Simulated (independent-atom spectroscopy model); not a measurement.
Yb₂S₃: calculated X-ray and electron spectroscopy data

Density 6.171 g/cm³ (from a cell in the Crystallography Open Database); formula mass 442 g/mol; mass fractions Yb 78.2 %, S 21.8 %.

**X-ray optical constants.** With n = 1 − δ + iβ, δ and β are computed by summing Henke factors over the formula unit; they are rough near edges. The attenuation length counts photoabsorption alone, and no critical angle is given where β exceeds 0.3 δ.

```csv
hν (eV),δ,β,attenuation length (μm),critical angle (°)
124,1.130e-02,1.180e-02,0.0674,–
676.8,1.567e-03,6.081e-04,0.240,–
1410,3.238e-04,6.383e-05,1.10,1.46
2293.2,1.688e-04,6.518e-05,0.660,–
2910,1.175e-04,3.617e-05,0.937,–
4510.8,5.154e-05,7.854e-06,2.78,0.582
5414.7,3.571e-05,4.113e-06,4.43,0.484
6930.3,2.149e-05,1.702e-06,8.37,0.376
19000,3.018e-06,1.664e-07,31.2,0.141
```

The total electron density is 1.58 per Å³.

**Electron-excited X-ray lines.** Line intensities are computed for a thin foil, without absorption or detector efficiency. Only a fixed set of main lines is modelled (Kα, Kβ; from Sc Lℓ, Lη, Lα, Lβ1-4,6,15, Lγ1-3; from Gd Mα and Mβ, which are rough), and Siegbahn partners within 80 eV are merged at their weighted mean. Lines under 0.5 % are left out.

Conditions: 200 keV beam, spectrum up to 20 keV.

```
energy (keV)  assignment  relative intensity
       1.522    Yb Mα1,2               100.0
       1.570       Yb Mβ                25.9
       2.307     S Kα1,2                83.6
       2.464     S Kβ1,3                 5.2
       6.545       Yb Lℓ                 2.7
       7.411    Yb Lα1,2                59.9
       7.580       Yb Lη                0.67
       8.313      Yb Lβ4                 4.9
       8.402      Yb Lβ1                25.1
       8.456      Yb Lβ6                0.63
       8.537      Yb Lβ3                 6.5
       8.757   Yb Lβ2,15                10.2
       9.780      Yb Lγ1                 4.5
      10.121    Yb Lγ2,3                 2.8
```

**Photon attenuation.** Computed as the mass-weighted sum of elemental attenuation coefficients from the Elam tables.

```csv
hν (keV),μ/ρ (cm²/g),half-value layer (mm),photo (%),coherent (%),incoherent (%)
15.8,84.36,0.0133,97.5,2.4,0.1
17.48,64.72,0.0174,97.1,2.8,0.1
23.3,30.33,0.0370,95.5,4.2,0.3
59.54,2.601,0.432,83.5,12.2,4.4
88.8,4.180,0.269,93.4,3.9,2.7
100,3.081,0.365,92.0,4.3,3.6
140.5,1.305,0.861,86.2,5.6,8.2
150,1.111,1.01,84.6,5.9,9.5
300,0.2492,4.51,57.5,7.4,35.2
511,0.1159,9.69,31.9,5.7,62.4
```
